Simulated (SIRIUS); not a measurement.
The system is MgSe.

```
Se Mg
1.0
     0.00000    2.96893    2.96893
     2.96893    0.00000    2.96893
     2.96893    2.96893    0.00000
Se Mg
1 1
Direct
  0.75000 0.75000 0.75000
  0.00000 0.00000 0.00000
```

The cell comes from a database or a generator and needn't be the stable form of this composition.

Base run:

```yaml
Program: SIRIUS 7.12.0
Functional: LDA
Potentials_or_basis: all-electron FP-LAPW
Cutoff: 167 eV
Basis: apw+lo standard
k_mesh: 8 × 8 × 8
Occupations: fermi-dirac, width 0.05 eV
Spin: no spin polarisation
```

Its results: band gap on the k mesh 2.40 eV, direct.

**Question.** The run is repeated on the same cell with these changes: functional from LDA to PBEsol. What comes out?

**Answer.** Band gap on the k mesh 2.52 eV, direct.

Time and hardware: of two timed runs behind this (inputs of 2 atoms), the shorter took 61 s of wall time and the longer 62 s, on one thread of Arm Neoverse V1. The hosts were shared with other jobs.
